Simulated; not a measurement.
**Ag₃Sb from LDA upwards**

The starting cell is an entry of the Crystallography Open Database (1959):

```
CELL_PARAMETERS angstrom
4.85000 0.00000 0.00000
0.00000 5.99000 0.00000
0.00000 0.00000 5.24000
ATOMIC_POSITIONS crystal
Ag 0.00000 0.25000 0.16700
Ag 0.00000 0.75000 0.16700
Ag 0.50000 0.75000 0.83300
Ag 0.50000 0.25000 0.83300
Ag 0.50000 0.00000 0.33300
Ag 0.00000 0.50000 0.66700
Sb 0.00000 0.00000 0.66700
Sb 0.50000 0.50000 0.33300
```

Atoms and cell were relaxed at zero pressure with plane-wave PAW DFT (one set of PAW datasets, made under PBE, for all functionals; 420 eV, r2SCAN 500 eV; 6×5×6 Γ-centred mesh, fermi-dirac occupations of width 0.100 eV; no spin polarisation, no spin-orbit coupling, no dispersion correction), keeping the symmetry (Pmmn, No. 59).

**Question.** What cells and energies do LDA, PBEsol, PBE, r2SCAN give?

**Answer.** The relaxed conventional cells:

| functional | a (Å) | b (Å) | c (Å) | volume (Å³/atom) | formation energy (eV/atom) |
| --- | --- | --- | --- | --- | --- |
| LDA | 4.743 | 5.835 | 5.208 | 18.02 | 0.038 |
| PBEsol | 4.812 | 5.907 | 5.252 | 18.66 | 0.020 |
| PBE | 4.921 | 6.038 | 5.366 | 19.93 | 0.024 |
| r2SCAN | 4.869 | 6.006 | 5.331 | 19.49 | 0.045 |
| the entry | 4.850 | 5.990 | 5.240 | 19.03 | – |

LDA gives the smallest volume and PBE the largest, 10.6 % more, the usual order, since LDA overbinds and PBE's gradient terms loosen the lattice. Against the entry's volume: LDA -5.3 %, PBEsol -1.9 %, PBE +4.7 %, r2SCAN +2.4 %. No verdict is drawn from this: the entry is old or was flagged in a check, so the entry may be off as well as the functionals. The formation energies span 0.02 eV an atom, lowest under PBEsol.

Caveats: each relaxation keeps the start's symmetry, so a distorted cell may lie lower; computed cells are at 0 K with fixed nuclei, while the entry holds thermal expansion, often some tenths of a per cent in volume and more in soft crystals; formation energies are at zero smearing against the elements' usual phases under the same functional, gases as free molecules, uncorrected.

Cost: 5 timed runs behind this (inputs of 8 atoms) needed 45 s to 2.2 min of wall time each (median 51 s), on 2 threads of AMD EPYC 9R45 (Zen 5). Launch command: `dft run input.yaml --threads 2 --pin off --max-ram 5632MiB --backend cpu --events-out ev --progress --plain --runs-dir out`. The hosts were shared with other jobs. The program was a development build.
